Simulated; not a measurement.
# Sn2Pt (Fm-3m): elastic constants with PBEsol

Aim: the elastic constants of Sn2Pt with PBEsol.

Everything below comes from runs of the program. Logs are shortened: lines on timing, memory, paths and dates and some standing lists are left out, and cuts for length are marked.

**1. The structure**

It takes space group Fm-3m (No. 225, cubic). The conventional cell has a = 6.425 Å, b = 6.425 Å, c = 6.425 Å, α = 90.00°, β = 90.00°, γ = 90.00°. Pt (site symmetry m-3m) is surrounded by 8 Sn at 2.78 Å. Around Sn (site symmetry -43m) lie 4 Pt at 2.78 Å.

**2. Elastic constants, PBEsol**

File input.yaml:

```yaml
crystal:
  lattice:
    - [0.0, 3.2125, 3.2125]
    - [3.2125, 0.0, 3.2125]
    - [3.2125, 3.2125, 0.0]
  atoms:
    - { symbol: Pt, position: [0.0, 0.0, 0.0] }
    - { symbol: Sn, position: [0.75, 0.75, 0.75] }
    - { symbol: Sn, position: [0.25, 0.25, 0.25] }
hamiltonian:
  xc: pbesol
  pseudopotentials: { kind: paw }
kpoints:
  mp_grid: { grid: [5, 5, 5] }
scf:
  occupations: { method: fermi_dirac, width: 0.05 }
output:
  forces: true
  stress: true
elastic:
  mode: clamped_ion
  stencil: two_point
```

Potentials or basis: built-in PAW.

Started as:

```console
dft run input.yaml --threads 2 --pin off --max-ram 5632MiB --backend cpu --events-out ev --progress --plain --runs-dir out
```

Output:

```text
Warning: RAYON_NUM_THREADS=2 ignored (pool sized by the plan → 2); use --threads N
Engine: dft, x86_64-unknown-linux-gnu
Pseudopotentials: kind: paw
Pseudopotential: Pt, paw, valence charge 18, recommended cutoff 420 eV (normal), Pt.paw
Pseudopotential: Sn, paw, valence charge 14, recommended cutoff 420 eV (normal), Sn.paw
Functional definition: PBEsol
  exchange = pbesol_x
  correlation = pbesol_c
Crystal: 3 atoms, lattice volume = 66.307 Å³
Basis set: ecut = 420 eV, 1291 PW (Γ), exchange–correlation on 64×64×64 points (8 copies of the dense FFT grid, shifted against one another)
Bands: 28, of which v1, the nominal top of the filled ones, is band 23 counted from 1 (22 counted from 0)
Symmetry: 48 space group operations
Space group: Fm-3m (ITA 225), of the structure as read, at distance tolerance 4.0e-5 Å
k-points: 10 of 125
Non-local potential: Pt, projectors of the file, l = 0: 3, l = 1: 2, l = 2: 2, l = 3: 1
Non-local potential: Sn, projectors of the file, l = 0: 2, l = 1: 2, l = 2: 2, l = 3: 2
PAW form: soft (Blöchl's): semilocal exchange-correlation on the pseudo side does not see the compensation charge
PAW frozen core: Pt, regenerated for the run's functional, and the local potential with it (the file was generated under x = pbe(κ = 0.804, μ = 0.2195149727645171), c = pbe(β = 0.06672455060314922))
PAW frozen core: Sn, regenerated for the run's functional, and the local potential with it (the file was generated under x = pbe(κ = 0.804, μ = 0.2195149727645171), c = pbe(β = 0.06672455060314922))
PAW one-centre angular grid: Pt, 590 points (default); XC on 64 Gauss nodes
PAW one-centre angular grid: Sn, 590 points (default); XC on 64 Gauss nodes
Initial density: superposition of atomic densities (neutral atoms: chi_scale 0, normalization atom), corrected by the library's trained network
Initial wavefunctions: pseudopotential atomic-orbital guess
Functional: x = pbesol(κ = 0.804, μ = 0.12345679012345678), c = pbesol(β = 0.046)
SCF iter   1: F=—  HF=-24284.748689 eV  |F-HF|=—  |Δ(HF+E_count)|=         —  Δρ=3.18e-3  dr2=5.74e-3  ethr=1.77e-3  ⟨swp⟩=6.6  Hψ=1201  notcnv=0
preconditioner: auto → LDOS  [insulator: Δε(μ)=0.499 eV  Ē_g=17.088 eV  σ=0.050 eV  W_gap=0.65  n_scr=14 (ndim 8)  ℏωp=28.1 eV  f_vac=0.043  D(μ)=2.21/eV (n_scr^D=14)  ε∞_Penn≈3.7  β→1.0]
SCF iter   2: F=—  HF=-24284.746800 eV  |F-HF|=—  |Δ(HF+E_count)|=   1.89e-3  Δρ=2.39e-3  dr2=2.42e-3  ethr=1.25e-5  ⟨swp⟩=2.0  Hψ=599  notcnv=0  defer=1
SCF iter   3: F=—  HF=-24284.745408 eV  |F-HF|=—  |Δ(HF+E_count)|=   1.39e-3  Δρ=3.04e-4  dr2=1.17e-4  ethr=5.27e-6  ⟨swp⟩=2.0  Hψ=498  notcnv=0  defer=1
SCF iter   4: F=—  HF=-24284.745404 eV  |F-HF|=—  |Δ(HF+E_count)|=   4.19e-6  Δρ=8.25e-5  dr2=5.67e-6  ethr=2.54e-7  ⟨swp⟩=2.0  Hψ=457  notcnv=0  defer=1
SCF iter   5: F=—  HF=-24284.745396 eV  |F-HF|=—  |Δ(HF+E_count)|=   7.10e-6  Δρ=2.13e-5  dr2=2.91e-7  ethr=1.23e-8  ⟨swp⟩=2.0  Hψ=368  notcnv=0  defer=1
SCF iter   6: F=—  HF=-24284.745393 eV  |F-HF|=—  |Δ(HF+E_count)|=   3.00e-6  Δρ=6.50e-6  dr2=4.31e-8  ethr=6.33e-10  ⟨swp⟩=2.0  Hψ=510  notcnv=0  defer=1
SCF iter   7: F=—  HF=-24284.745394 eV  |F-HF|=—  |Δ(HF+E_count)|=   1.44e-8  Δρ=1.25e-6  dr2=2.19e-9  ethr=9.36e-11  ⟨swp⟩=2.0  Hψ=367  notcnv=0  defer=1
SCF iter   8: F=—  HF=-24284.745394 eV  |F-HF|=—  |Δ(HF+E_count)|=  5.31e-10  Δρ=1.60e-7  dr2=3.33e-11  ethr=4.77e-12  ⟨swp⟩=2.0  Hψ=367  notcnv=0  defer=1
SCF iter   9: F=—  HF=-24284.745394 eV  |F-HF|=—  |Δ(HF+E_count)|=  3.64e-12  Δρ=1.48e-8  dr2=1.91e-13  ethr=7.24e-14 (applied; sched 1.00e-12)  ⟨swp⟩=2.0  Hψ=354  notcnv=0  defer=1
SCF iter  10: F=-24284.745394 eV  HF=-24284.745394 eV  |F-HF|=3.64e-12  |Δ(HF+E_count)|=  3.64e-12  Δρ=1.99e-9  dr2=3.10e-15  ethr=1.00e-12  ⟨swp⟩=4.8  Hψ=900  notcnv=0
SCF 1 converged in 10 iterations: F = -24284.745394 eV  dr2 = 3.10e-15
Crystal: 3 atoms, lattice volume = 66.174 Å³
Basis set: ecut = 420 eV, 1275 PW (Γ), exchange–correlation on 64×64×64 points (8 copies of the dense FFT grid, shifted against one another)
Symmetry: 16 space group operations
k-points: 18 of 125
Initial density: handed on by an earlier stage of this run
Initial wavefunctions: those handed on with the density
iter 1 solved again at ethr=1.05e-7 eV; its pass at ethr=3.10e-3 eV (dr2=4.82e-5 eV) is discarded
SCF iter   1: F=—  HF=-24284.744363 eV  |F-HF|=—  |Δ(HF+E_count)|=         —  Δρ=2.01e-4  dr2=3.67e-5  ethr=1.05e-7  ⟨swp⟩=3.0  Hψ=2592  notcnv=0
preconditioner: auto → LDOS  [insulator: Δε(μ)=0.480 eV  Ē_g=17.158 eV  σ=0.050 eV  W_gap=0.64  n_scr=14 (ndim 8)  ℏωp=28.1 eV  f_vac=0.042  D(μ)=2.20/eV (n_scr^D=14)  ε∞_Penn≈3.7  β→1.0]
SCF iter   2: F=—  HF=-24284.744359 eV  |F-HF|=—  |Δ(HF+E_count)|=   4.11e-6  Δρ=5.11e-5  dr2=1.64e-6  ethr=7.97e-8  ⟨swp⟩=2.0  Hψ=597  notcnv=0
SCF iter   3: F=—  HF=-24284.744361 eV  |F-HF|=—  |Δ(HF+E_count)|=   2.26e-6  Δρ=2.88e-5  dr2=5.20e-7  ethr=3.57e-9  ⟨swp⟩=2.0  Hψ=920  notcnv=0
SCF iter   4: F=—  HF=-24284.744361 eV  |F-HF|=—  |Δ(HF+E_count)|=   1.06e-7  Δρ=4.02e-6  dr2=1.53e-8  ethr=1.13e-9  ⟨swp⟩=2.0  Hψ=895  notcnv=0
SCF iter   5: F=—  HF=-24284.744361 eV  |F-HF|=—  |Δ(HF+E_count)|=   4.82e-9  Δρ=2.04e-6  dr2=1.59e-9  ethr=3.32e-11  ⟨swp⟩=2.0  Hψ=849  notcnv=0
SCF iter   6: F=—  HF=-24284.744361 eV  |F-HF|=—  |Δ(HF+E_count)|=  7.13e-10  Δρ=3.32e-7  dr2=9.20e-11  ethr=3.46e-12  ⟨swp⟩=2.0  Hψ=846  notcnv=0
SCF iter   7: F=—  HF=-24284.744361 eV  |F-HF|=—  |Δ(HF+E_count)|=  1.82e-11  Δρ=7.41e-8  dr2=5.17e-12  ethr=2.00e-13 (applied; sched 1.00e-12)  ⟨swp⟩=2.0  Hψ=847  notcnv=0  defer=1
SCF iter   8: F=—  HF=-24284.744361 eV  |F-HF|=—  |Δ(HF+E_count)|=  3.64e-12  Δρ=2.48e-8  dr2=4.07e-13  ethr=1.12e-14 (applied; sched 1.00e-12)  ⟨swp⟩=2.0  Hψ=665  notcnv=0  defer=1
SCF iter   9: F=-24284.744361 eV  HF=-24284.744361 eV  |F-HF|=0.00e0  |Δ(HF+E_count)|=  3.64e-12  Δρ=6.62e-9  dr2=3.85e-14  ethr=1.00e-12  ⟨swp⟩=4.6  Hψ=1618  notcnv=0
SCF 2 converged in 9 iterations: F = -24284.744361 eV  dr2 = 3.85e-14
Crystal: 3 atoms, lattice volume = 66.440 Å³
iter 1 solved again at ethr=1.87e-11 eV; its pass at ethr=3.10e-3 eV (dr2=8.58e-9 eV) is discarded
SCF iter   1: F=—  HF=-24284.746191 eV  |F-HF|=—  |Δ(HF+E_count)|=         —  Δρ=1.66e-5  dr2=9.05e-9  ethr=1.87e-11  ⟨swp⟩=3.1  Hψ=2673  notcnv=0  defer=1
preconditioner: auto → LDOS  [insulator: Δε(μ)=0.471 eV  Ē_g=17.136 eV  σ=0.050 eV  W_gap=0.65  n_scr=14 (ndim 8)  ℏωp=28.1 eV  f_vac=0.042  D(μ)=2.21/eV (n_scr^D=14)  ε∞_Penn≈3.7  β→1.0]
SCF iter   2: F=—  HF=-24284.746191 eV  |F-HF|=—  |Δ(HF+E_count)|=   1.20e-8  Δρ=1.19e-6  dr2=4.95e-10  ethr=1.87e-11  ⟨swp⟩=3.0  Hψ=970  notcnv=0  defer=1
SCF iter   3: F=—  HF=-24284.746191 eV  |F-HF|=—  |Δ(HF+E_count)|=  2.11e-10  Δρ=3.72e-7  dr2=9.16e-11  ethr=1.08e-12  ⟨swp⟩=2.0  Hψ=918  notcnv=0  defer=1
SCF iter   4: F=—  HF=-24284.746191 eV  |F-HF|=—  |Δ(HF+E_count)|=  3.64e-12  Δρ=1.39e-7  dr2=1.09e-11  ethr=1.99e-13 (applied; sched 1.00e-12)  ⟨swp⟩=2.4  Hψ=790  notcnv=0  defer=1
SCF iter   5: F=—  HF=-24284.746191 eV  |F-HF|=—  |Δ(HF+E_count)|=  7.28e-12  Δρ=4.21e-8  dr2=1.23e-12  ethr=2.38e-14 (applied; sched 1.00e-12)  ⟨swp⟩=2.0  Hψ=605  notcnv=0  defer=1
SCF iter   6: F=-24284.746191 eV  HF=-24284.746191 eV  |F-HF|=3.64e-12  |Δ(HF+E_count)|=    0.00e0  Δρ=4.46e-9  dr2=1.29e-14  ethr=1.00e-12  ⟨swp⟩=3.3  Hψ=2013  notcnv=0
SCF 3 converged in 6 iterations: F = -24284.746191 eV  dr2 = 1.29e-14
Symmetry: 8 space group operations
k-points: 27 of 125
iter 1 solved again at ethr=2.10e-8 eV; its pass at ethr=3.10e-3 eV (dr2=9.65e-6 eV) is discarded
SCF iter   1: F=—  HF=-24284.745364 eV  |F-HF|=—  |Δ(HF+E_count)|=         —  Δρ=1.18e-4  dr2=5.49e-6  ethr=2.10e-8  ⟨swp⟩=3.0  Hψ=3920  notcnv=0  defer=1
preconditioner: auto → LDOS  [insulator: Δε(μ)=0.477 eV  Ē_g=17.147 eV  σ=0.050 eV  W_gap=0.64  n_scr=14 (ndim 8)  ℏωp=28.1 eV  f_vac=0.042  D(μ)=2.21/eV (n_scr^D=14)  ε∞_Penn≈3.7  β→1.0]
SCF iter   2: F=—  HF=-24284.745370 eV  |F-HF|=—  |Δ(HF+E_count)|=   5.80e-6  Δρ=2.28e-5  dr2=3.60e-7  ethr=1.19e-8  ⟨swp⟩=2.3  Hψ=1206  notcnv=0  defer=1
SCF iter   3: F=—  HF=-24284.745372 eV  |F-HF|=—  |Δ(HF+E_count)|=   1.51e-6  Δρ=1.41e-5  dr2=1.64e-7  ethr=7.83e-10  ⟨swp⟩=2.0  Hψ=1275  notcnv=0  defer=1
SCF iter   4: F=—  HF=-24284.745372 eV  |F-HF|=—  |Δ(HF+E_count)|=   5.61e-8  Δρ=3.51e-6  dr2=8.15e-9  ethr=3.56e-10  ⟨swp⟩=2.0  Hψ=1189  notcnv=0  defer=1
SCF iter   5: F=—  HF=-24284.745372 eV  |F-HF|=—  |Δ(HF+E_count)|=   1.25e-9  Δρ=7.60e-7  dr2=3.75e-10  ethr=1.77e-11  ⟨swp⟩=2.0  Hψ=1251  notcnv=0  defer=1
SCF iter   6: F=—  HF=-24284.745372 eV  |F-HF|=—  |Δ(HF+E_count)|=  3.64e-12  Δρ=9.87e-8  dr2=4.87e-12  ethr=8.16e-13 (applied; sched 1.00e-12)  ⟨swp⟩=2.0  Hψ=1270  notcnv=0  defer=1
SCF iter   7: F=-24284.745372 eV  HF=-24284.745372 eV  |F-HF|=1.09e-11  |Δ(HF+E_count)|=  7.28e-12  Δρ=1.05e-8  dr2=5.86e-14  ethr=1.00e-12  ⟨swp⟩=3.7  Hψ=3456  notcnv=0
SCF 4 converged in 7 iterations: F = -24284.745372 eV  dr2 = 5.86e-14
iter 1 solved again at ethr=3.22e-12 eV; its pass at ethr=3.10e-3 eV (dr2=1.48e-9 eV) is discarded
SCF iter   1: F=—  HF=-24284.745372 eV  |F-HF|=—  |Δ(HF+E_count)|=         —  Δρ=3.22e-6  dr2=1.60e-9  ethr=3.22e-12  ⟨swp⟩=3.2  Hψ=3998  notcnv=0  defer=1
SCF iter   2: F=—  HF=-24284.745372 eV  |F-HF|=—  |Δ(HF+E_count)|=   7.79e-7  Δρ=8.07e-7  dr2=2.14e-10  ethr=3.22e-12  ⟨swp⟩=2.0  Hψ=1377  notcnv=0  defer=1
SCF iter   3: F=—  HF=-24284.745372 eV  |F-HF|=—  |Δ(HF+E_count)|=  7.64e-11  Δρ=1.89e-7  dr2=3.65e-11  ethr=4.66e-13 (applied; sched 1.00e-12)  ⟨swp⟩=2.0  Hψ=1323  notcnv=0  defer=1
SCF iter   4: F=—  HF=-24284.745372 eV  |F-HF|=—  |Δ(HF+E_count)|=  1.46e-11  Δρ=8.25e-8  dr2=4.11e-12  ethr=7.93e-14 (applied; sched 1.00e-12)  ⟨swp⟩=2.0  Hψ=1267  notcnv=0  defer=1
SCF iter   5: F=—  HF=-24284.745372 eV  |F-HF|=—  |Δ(HF+E_count)|=  7.28e-12  Δρ=2.28e-8  dr2=3.83e-13  ethr=8.94e-15 (applied; sched 1.00e-12)  ⟨swp⟩=2.0  Hψ=971  notcnv=0  defer=1
SCF iter   6: F=-24284.745372 eV  HF=-24284.745372 eV  |F-HF|=0.00e0  |Δ(HF+E_count)|=  7.28e-12  Δρ=2.89e-9  dr2=1.07e-14  ethr=1.00e-12  ⟨swp⟩=4.6  Hψ=2498  notcnv=0
SCF 5 converged in 6 iterations: F = -24284.745372 eV  dr2 = 1.07e-14
SCF converged after 10 iterations
Free energy (F): -24284.745394 eV
Harris-Foulkes:  -24284.745394 eV  (|F-HF|=3.64e-12)
Internal energy: -24284.728847 eV  (E = F + TS)
E sigma→0 (E₀):  -24284.737120 eV
Entropy (-TS):   -0.016547 eV (-5.516 meV/atom)
Fermi energy:    14.476616 eV
--- Per-component energies (eV) ---
  E_band       = -371.246318
  E_kinetic    = 1016.360811
  E_local      = -3795.961528  (includes V_loc(G=0)·N_el)
  E_nonlocal   = 142.032184
  E_hartree    = 1885.840594
  E_xc         = -1020.085858
  E_vxc        = -498.261351  (∫ρ·V_xc dr)
  E_paw        = -17450.601062  (= ΣΔE_a)
  E_vpaw       = -1007.097815  (= ΣTr[D̂ρ^β])
  E_aug_tail   = 0.000190  (compensation charges beyond the density's cutoff)
  E_ewald      = -5063.170839
  E_core_change = 0.856661  (= ΣΔE_core)
  E_smearing   = -0.016547  (= −TS)
  E_closure    = 0.000000  (closes the sum)
  Σ components = -24284.745394   (vs F -24284.745394, Δ=0.00e0)
--- Forces (eV/Å), atoms counted from 1 ---
  atom   1  Pt    -0.00000000     0.00000000    -0.00000000
  atom   2  Sn    -0.00000000    -0.00000000    -0.00000000
  atom   3  Sn    -0.00000000     0.00000000     0.00000000
  max |Σ_I F_I| component: 2.78e-17 eV/Å
--- Stress (GPa, compression-positive) ---
        1.120571      -0.000000       0.000000
        0.000000       1.120571      -0.000000
        0.000000       0.000000       1.120571
  P = ⅓ Tr σ = 1.1206 GPa (11.206 kbar)
--- Band table (eV; the first three rows and the last of 10) ---
  k-point 0: bands = ["-84.6090", "-38.8058", "-38.8058", "-38.8058", "-7.3965", "-7.3965", "-7.2930", "-7.2930", "-7.2930", "-7.1477", "-7.1477", "-7.1477", "-7.0292", "-7.0292", "2.6104", "9.1071", "9.1071", "9.1071", "10.7815", "10.7815", "11.5581", "16.8645", "16.8645", "16.8645", "17.1869", "17.1869", "17.1869", "18.4465"]
  k-point 1: bands = ["-84.6090", "-38.8060", "-38.8058", "-38.8058", "-7.3620", "-7.3620", "-7.2865", "-7.2785", "-7.2785", "-7.1606", "-7.1606", "-7.1576", "-7.0654", "-7.0654", "3.0810", "8.0296", "9.2954", "9.2954", "10.6998", "10.6998", "12.3326", "13.9186", "15.3830", "15.3830", "16.9676", "17.4961", "17.4961", "18.6776"]
  k-point 2: bands = ["-84.6090", "-38.8064", "-38.8059", "-38.8059", "-7.2717", "-7.2717", "-7.2549", "-7.2412", "-7.2412", "-7.1955", "-7.1955", "-7.1954", "-7.1582", "-7.1582", "4.3527", "6.4300", "9.5549", "9.5549", "10.6396", "10.7637", "10.7637", "14.0188", "14.0188", "14.7615", "15.8181", "17.2647", "17.2647", "20.7518"]
  k-point 9: bands = ["-84.6090", "-38.8063", "-38.8061", "-38.8059", "-7.3314", "-7.2865", "-7.2766", "-7.2420", "-7.2236", "-7.2068", "-7.1985", "-7.1636", "-7.1598", "-7.0938", "5.4817", "6.5402", "8.8241", "9.1793", "10.2036", "10.5093", "11.0253", "11.1866", "12.4618", "15.7723", "17.1210", "18.2769", "20.1543", "20.8646"]
--- Elastic constants: 2 strain directions × 2 members + reference (group order 48) ---
  dense FFT box of the reference and of every strained cell: 32×32×32
  strains applied: 11, 23; error gains: componentwise 1.00 (the most a stress slope's error grows in a printed constant), spectral 1.73 (1 for all six strains in a standard setting)
  C = ∂σ_k/∂η_j (tension-positive GPa; Voigt order 11 22 33 23 13 12):
       168.088     95.274     95.274      0.000     -0.000     -0.000
        95.274    168.088     95.274     -0.000      0.000      0.000
        95.274     95.274    168.088     -0.000      0.000      0.000
         0.000     -0.000     -0.000     41.708      0.000     -0.000
        -0.000     -0.000      0.000      0.000     41.708      0.000
        -0.000      0.000     -0.000     -0.000      0.000     41.708
  reference stress σ⁰ (GPa):     -1.121     -1.121     -1.121      0.000     -0.000      0.000
  C* (energy form; C + prestress term) asymmetry max|C*_kj − C*_jk| = 1.421e-14 GPa — a small one proves nothing (zero by symmetry where the batch's group is 432, −43m or m−3m); a large one is finite-difference/SCF noise where every solve meets its electron count
  moduli (Voigt/Reuss/Hill, GPa): K = 119.55/119.55/119.55   G = 39.59/39.41/39.50   E = 106.74   ν = 0.351
  mechanically stable: yes (min eigenvalue of sym C = 41.71 GPa)
  strain η (Voigt 11):  stress-route row diagonal C_11 = 168.09 GPa, energy-path curvature d²(F+E_count+ΔE)/dδ²/Ω₀ = 168.02 GPa
         δ    σ_11 (GPa)             F (eV)   n_scf  n_hpsi   n_pw
    -2.000e-3      -1.4579      -24284.7443612       9   10201   1307
     2.000e-3      -0.7856      -24284.7461912       6    8341   1315
  strain η (Voigt 23):  stress-route row diagonal C_44 = 41.71 GPa, energy-path curvature d²(F+E_count+ΔE)/dδ²/Ω₀ = 42.21 GPa
         δ    σ_23 (GPa)             F (eV)   n_scf  n_hpsi   n_pw
    -2.000e-3      -0.0834      -24284.7453716       7   14137   1309
     2.000e-3       0.0834      -24284.7453716       6   12004   1309
```

Run time: 6.1 s. Hardware: 2 threads of AMD EPYC 7R43 (Zen 3), shared host; peak memory 0.45 GiB.

Results:

* Free energy: -24284.7454 eV
* Pressure: 1.1 GPa
* Band gap on the k mesh: none (metal or under the smearing width)
* Clamped-ion elastic constants C11, C12, C44: 168, 95, 42 GPa
* Voigt bulk modulus: 120 GPa

Elastic tensor in Voigt notation (GPa, ions clamped, in the Cartesian axes of the cell as first typed):
```
168  95  95   0   0   0
 95 168  95   0   0   0
 95  95 168   0   0   0
  0   0   0  42   0   0
  0   0   0   0  42   0
  0   0   0   0   0  42
```

Caveat: elastic constants of metals need much finer meshes, so these are rough; the PAW data sets come from PBE, with cores solved anew for the run's functional, which leaves a small shift of forces and pressure. Spin-orbit coupling is left out, which matters for the levels of Pt.
